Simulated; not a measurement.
# MoSe2 (P6_3/mmc): convergence with wavefunction cutoff

Aim: find how far wavefunction cutoff must go before the results for MoSe2 settle, at PBEsol. This setting moves, with any that are tied to it; all else stays.

Everything below comes from runs of the program. Logs are shortened: lines on timing, memory, paths and dates and some standing lists are left out, and cuts for length are marked.

### Step 1. The structure

The structure is hexagonal, space group P6_3/mmc (No. 194). The conventional cell has a = 3.288 Å, b = 3.288 Å, c = 12.900 Å, α = 90.00°, β = 90.00°, γ = 120.00°. Around Mo (site symmetry -6m2) lie 6 Se at 2.49 Å. Se (site symmetry 3m) has 3 Mo at 2.49 Å as nearest neighbours.

### Step 2. With wavefunction cutoff 200 eV

The input, input.yaml:

```yaml
crystal:
  lattice:
    - [3.288, 0.0, 0.0]
    - [-1.644, 2.8474915276, 0.0]
    - [0.0, 0.0, 12.9]
  atoms:
    - { symbol: Mo, position: [0.6666666667, 0.3333333333, 0.75] }
    - { symbol: Mo, position: [0.3333333333, 0.6666666667, 0.25] }
    - { symbol: Se, position: [0.6666666667, 0.3333333333, 0.375] }
    - { symbol: Se, position: [0.3333333333, 0.6666666667, 0.875] }
    - { symbol: Se, position: [0.6666666667, 0.3333333333, 0.125] }
    - { symbol: Se, position: [0.3333333333, 0.6666666667, 0.625] }
hamiltonian:
  xc: pbesol
  pseudopotentials: { kind: paw }
kpoints:
  mp_grid: { grid: [8, 8, 2] }
scf:
  occupations: { method: gaussian, width: 0.05 }
output:
  forces: true
  stress: true
  eigenvalues: true
basis:
  ecutwfc: "200 eV"
```

Potentials or basis: built-in PAW.

Run with:

```sh
$ dft run input.yaml --threads 2 --pin off --max-ram 5632MiB --backend cpu --events-out ev --progress --plain --runs-dir out
```

Run time: 1.6 s. Hardware: 2 threads of Arm Neoverse V1, shared host; peak memory 0.34 GiB.

What came out:

```yaml
Free_energy: -31477.2823 eV
Pressure: 1.5 GPa
Largest_force: 0.917 eV/Å
Band_gap_on_the_k_mesh: 0.94 eV, indirect (least direct gap 1.60 eV)
```

### Step 3. With wavefunction cutoff 250 eV

input.yaml, as its differences from that of step 2:

```diff
@@ -24,2 +24,2 @@
 basis:
-  ecutwfc: "200 eV"
+  ecutwfc: "250 eV"
```

Potentials or basis: built-in PAW.

Run with:

```sh
$ dft run input.yaml --threads 2 --pin off --max-ram 5632MiB --backend cpu --events-out ev --progress --plain --runs-dir out
```

Run time: 1.9 s. Hardware: 2 threads of Arm Neoverse V1, shared host; peak memory 0.36 GiB.

What came out:

- Free energy: -31493.3510 eV
- Pressure: 2.8 GPa
- Largest force: 0.752 eV/Å
- Band gap on the k mesh: 0.90 eV, indirect (least direct gap 1.64 eV)

### Step 4. With wavefunction cutoff 300 eV

input.yaml, as its differences from that of step 3:

```diff
@@ -24,2 +24,2 @@
 basis:
-  ecutwfc: "250 eV"
+  ecutwfc: "300 eV"
```

Run with:

```sh
$ dft run input.yaml --threads 2 --pin off --max-ram 5632MiB --backend cpu --events-out ev --progress --plain --runs-dir out
```

Wall time 2.5 s (2 threads of Arm Neoverse V1, shared host); peak memory 0.39 GiB.

Results:

* Free energy: -31495.7615 eV
* Pressure: 3.2 GPa
* Largest force: 0.798 eV/Å
* Band gap on the k mesh: 0.90 eV, indirect (least direct gap 1.64 eV)

### Step 5. With wavefunction cutoff 350 eV

input.yaml, as its differences from that of step 4:

```diff
@@ -24,2 +24,2 @@
 basis:
-  ecutwfc: "300 eV"
+  ecutwfc: "350 eV"
```

Run with:

```sh
$ dft run input.yaml --threads 2 --pin off --max-ram 5632MiB --backend cpu --events-out ev --progress --plain --runs-dir out
```

Wall time 3 s (2 threads of Arm Neoverse V1, shared host); peak memory 0.41 GiB.

What came out:

- Free energy: -31495.9895 eV
- Pressure: 3.2 GPa
- Largest force: 0.799 eV/Å
- Band gap on the k mesh: 0.90 eV, indirect (least direct gap 1.64 eV)

### Step 6. With wavefunction cutoff 400 eV

input.yaml, as its differences from that of step 5:

```diff
@@ -24,2 +24,2 @@
 basis:
-  ecutwfc: "350 eV"
+  ecutwfc: "400 eV"
```

Potentials or basis: built-in PAW.

Run with:

```sh
$ dft run input.yaml --threads 2 --pin off --max-ram 5632MiB --backend cpu --events-out ev --progress --plain --runs-dir out
```

Run time: 3.4 s. Hardware: 2 threads of Arm Neoverse V1, shared host; peak memory 0.44 GiB.

The run converged. Its results:

```yaml
Free_energy: -31496.0011 eV
Pressure: 3.2 GPa
Largest_force: 0.795 eV/Å
Band_gap_on_the_k_mesh: 0.90 eV, indirect (least direct gap 1.64 eV)
```

### Step 7. With wavefunction cutoff 450 eV

input.yaml, as its differences from that of step 6:

```diff
@@ -24,2 +24,2 @@
 basis:
-  ecutwfc: "400 eV"
+  ecutwfc: "450 eV"
```

Run with:

```sh
$ dft run input.yaml --threads 2 --pin off --max-ram 5632MiB --backend cpu --events-out ev --progress --plain --runs-dir out
```

Wall time 3.6 s (2 threads of Arm Neoverse V1, shared host); peak memory 0.45 GiB.

It converged, with:

```yaml
Free_energy: -31496.0039 eV
Pressure: 3.2 GPa
Largest_force: 0.795 eV/Å
Band_gap_on_the_k_mesh: 0.90 eV, indirect (least direct gap 1.64 eV)
```

### Step 8. With wavefunction cutoff 500 eV

input.yaml, as its differences from that of step 7:

```diff
@@ -24,2 +24,2 @@
 basis:
-  ecutwfc: "450 eV"
+  ecutwfc: "500 eV"
```

Run with:

```sh
$ dft run input.yaml --threads 2 --pin off --max-ram 5632MiB --backend cpu --events-out ev --progress --plain --runs-dir out
```

Run time: 4.3 s. Hardware: 2 threads of Arm Neoverse V1, shared host; peak memory 0.48 GiB.

Results (log left out):

```
Free energy            : -31496.0056 eV
Pressure               : 3.2 GPa
Largest force          : 0.795 eV/Å
Band gap on the k mesh : 0.90 eV, indirect (least direct gap 1.64 eV)
```

### Step 9. With wavefunction cutoff 600 eV

input.yaml, as its differences from that of step 8:

```diff
@@ -24,2 +24,2 @@
 basis:
-  ecutwfc: "500 eV"
+  ecutwfc: "600 eV"
```

Potentials or basis: built-in PAW.

Run with:

```sh
$ dft run input.yaml --threads 2 --pin off --max-ram 5632MiB --backend cpu --events-out ev --progress --plain --runs-dir out
```

Wall time 5 s (2 threads of Arm Neoverse V1, shared host); peak memory 0.55 GiB.

It converged, with:

```yaml
Free_energy: -31496.0069 eV
Pressure: 3.2 GPa
Largest_force: 0.795 eV/Å
Band_gap_on_the_k_mesh: 0.90 eV, indirect (least direct gap 1.64 eV)
```

### Step 10. With wavefunction cutoff 800 eV

input.yaml, as its differences from that of step 9:

```diff
@@ -24,2 +24,2 @@
 basis:
-  ecutwfc: "600 eV"
+  ecutwfc: "800 eV"
```

Potentials or basis: built-in PAW.

Run with:

```sh
$ dft run input.yaml --threads 2 --pin off --max-ram 5632MiB --backend cpu --events-out ev --progress --plain --runs-dir out
```

What it wrote:

```text
Warning: RAYON_NUM_THREADS=2 ignored (pool sized by the plan → 2); use --threads N
Engine: dft, aarch64-unknown-linux-gnu
Pseudopotentials: kind: paw
Pseudopotential: Mo, paw, valence charge 14, recommended cutoff 420 eV (normal), Mo.paw
Pseudopotential: Se, paw, valence charge 16, recommended cutoff 420 eV (normal), Se.paw
Functional definition: PBEsol
  exchange = pbesol_x
  correlation = pbesol_c
Crystal: 6 atoms, lattice volume = 120.777 Å³
Basis set: ecut = 800 eV, 6245 PW (Γ), exchange–correlation on 64×64×240 points (8 copies of the dense FFT grid, shifted against one another)
Bands: 56, of which v1, the nominal top of the filled ones, is band 46 counted from 1 (45 counted from 0)
Symmetry: 24 space group operations
Space group: P63/mmc (ITA 194), of the structure as read, at distance tolerance 4.9e-5 Å
k-points: 20 of 128
Non-local potential: Mo, projectors of the file, l = 0: 3, l = 1: 2, l = 2: 2, l = 3: 1
[... 38 lines left out ...]
  E_core_change = 4.452400  (= ΣΔE_core)
  E_smearing   = -0.000000  (= −TS)
  E_closure    = -0.000000  (closes the sum)
  Σ components = -31496.007522   (vs F -31496.007522, Δ=0.00e0)
--- Forces (eV/Å), atoms counted from 1 ---
  atom   1  Mo     0.00000000    -0.00000000    -0.00000000
  atom   2  Mo    -0.00000000     0.00000000     0.00000000
  atom   3  Se     0.00000000    -0.00000000     0.79429453
  atom   4  Se     0.00000000     0.00000000     0.79429453
  atom   5  Se    -0.00000000    -0.00000000    -0.79429453
  atom   6  Se     0.00000000     0.00000000    -0.79429453
  max |Σ_I F_I| component: 1.10e-17 eV/Å
--- Stress (GPa, compression-positive) ---
        1.299146      -0.000000       0.000000
        0.000000       1.299146      -0.000000
        0.000000      -0.000000       6.960710
  P = ⅓ Tr σ = 3.1863 GPa (31.863 kbar)
--- Band table (eV; the first three rows and the last of 20) ---
  k-point 0: bands = ["-48.7447", "-48.7447", "-35.4790", "-35.4790", "-35.4789", "-35.4789", "-35.4784", "-35.4784", "-35.4784", "-35.4784", "-35.4391", "-35.4391", "-35.4389", "-35.4389", "-35.4376", "-35.4376", "-35.4374", "-35.4374", "-35.4230", "-35.4228", "-35.4198", "-35.4195", "-22.9507", "-22.9506", "-22.7658", "-22.7658", "-22.7658", "-22.7658", "-2.6417", "-2.4074", "-1.5251", "-1.1494", "5.7612", "6.7909", "9.1118", "9.5141", "9.5141", "9.5267", "9.5267", "10.5862", "10.5862", "10.6250", "10.6250", "11.3519", "11.5885", "12.4599", "14.8661", "14.8661", "14.9163", "14.9163", "15.1587", "15.1587", "15.3354", "15.3354"]
  k-point 1: bands = ["-48.7447", "-48.7447", "-35.4789", "-35.4789", "-35.4789", "-35.4789", "-35.4784", "-35.4784", "-35.4784", "-35.4784", "-35.4390", "-35.4390", "-35.4390", "-35.4390", "-35.4375", "-35.4375", "-35.4375", "-35.4375", "-35.4229", "-35.4229", "-35.4196", "-35.4196", "-22.9507", "-22.9507", "-22.7658", "-22.7658", "-22.7658", "-22.7658", "-2.5411", "-2.5411", "-1.3225", "-1.3225", "6.1897", "6.1897", "9.5203", "9.5203", "9.5203", "9.5203", "10.0706", "10.0706", "10.6056", "10.6056", "10.6056", "10.6056", "12.2637", "12.2637", "14.8833", "14.8833", "14.8833", "14.8833", "15.2545", "15.2545", "15.2545", "15.2545"]
  k-point 2: bands = ["-48.7410", "-48.7410", "-35.4788", "-35.4788", "-35.4785", "-35.4785", "-35.4783", "-35.4783", "-35.4778", "-35.4777", "-35.4392", "-35.4391", "-35.4390", "-35.4389", "-35.4380", "-35.4378", "-35.4377", "-35.4375", "-35.4227", "-35.4225", "-35.4194", "-35.4192", "-22.9411", "-22.9411", "-22.8080", "-22.8080", "-22.7753", "-22.7753", "-2.4216", "-2.1914", "-1.4052", "-1.0520", "6.0176", "7.0375", "8.7710", "8.9907", "9.0263", "9.7301", "9.7542", "9.8491", "10.2451", "10.2944", "10.6967", "11.3623", "11.7598", "12.0633", "14.4129", "14.4230", "14.5822", "14.7750", "14.8064", "15.0270", "15.1607", "15.2895"]
  k-point 19: bands = ["-48.7171", "-48.7171", "-35.4774", "-35.4774", "-35.4764", "-35.4764", "-35.4753", "-35.4753", "-35.4750", "-35.4750", "-35.4407", "-35.4407", "-35.4396", "-35.4396", "-35.4386", "-35.4386", "-35.4381", "-35.4381", "-35.4207", "-35.4207", "-35.4171", "-35.4171", "-23.0007", "-23.0007", "-22.9145", "-22.9145", "-22.8784", "-22.8784", "-0.4754", "-0.4754", "-0.3064", "-0.3064", "6.6858", "6.6858", "6.8670", "6.8670", "7.9621", "7.9621", "8.5060", "8.5060", "9.0714", "9.0714", "9.9605", "9.9605", "11.7461", "11.7461", "13.5073", "13.5073", "14.7049", "14.7049", "15.0099", "15.0099", "16.3565", "16.3565"]
```

Run time: 7.8 s. Hardware: 2 threads of Arm Neoverse V1, shared host; peak memory 0.68 GiB.

Results:

```yaml
Free_energy: -31496.0075 eV
Pressure: 3.2 GPa
Largest_force: 0.794 eV/Å
Band_gap_on_the_k_mesh: 0.90 eV, indirect (least direct gap 1.64 eV)
```

### Step 11. The series at a glance

```
wavefunction cutoff  energy less the tightest run, at zero smearing (meV/atom)  pressure (GPa)  largest force (eV/Å)  gap on the mesh (eV)  SCF cycles  CPU time (s)  peak memory (GiB)
             200 eV                                                    3120.88            1.49                 0.917                 0.937           8             3               0.34
             250 eV                                                     442.75            2.77                 0.752                 0.896           7           3.6               0.36
             300 eV                                                      41.01            3.24                 0.798                 0.904           7           4.9               0.39
             350 eV                                                       3.01            3.21                 0.799                 0.904           7           5.8               0.41
             400 eV                                                       1.08            3.20                 0.795                 0.904           7           6.7               0.44
             450 eV                                                       0.60            3.19                 0.795                 0.904           7             7               0.45
             500 eV                                                       0.31            3.19                 0.795                 0.904           7           8.4               0.48
             600 eV                                                       0.11            3.19                 0.795                 0.904           7           9.9               0.55
             800 eV                                                       0.00            3.19                 0.794                 0.904           7            15               0.68
```

Against the tightest run, the energy stays within 1 meV/atom from 450 eV on; the pressure stays within 0.1 GPa from 300 eV on; the largest force stays within 0.005 eV/Å from 300 eV on; the gap on the mesh stays within 0.01 eV from 250 eV on. The tightest run that finished is the yardstick and may itself not be fully converged.

Caveats: the cell's inner coordinates are idealised or old, which leaves forces on the atoms; this functional lacks dispersion, which binds the layers, so the pressure and a relaxed spacing across them are unreliable; the PAW data sets come from PBE, with cores solved anew for the run's functional, which leaves a small shift of forces and pressure.
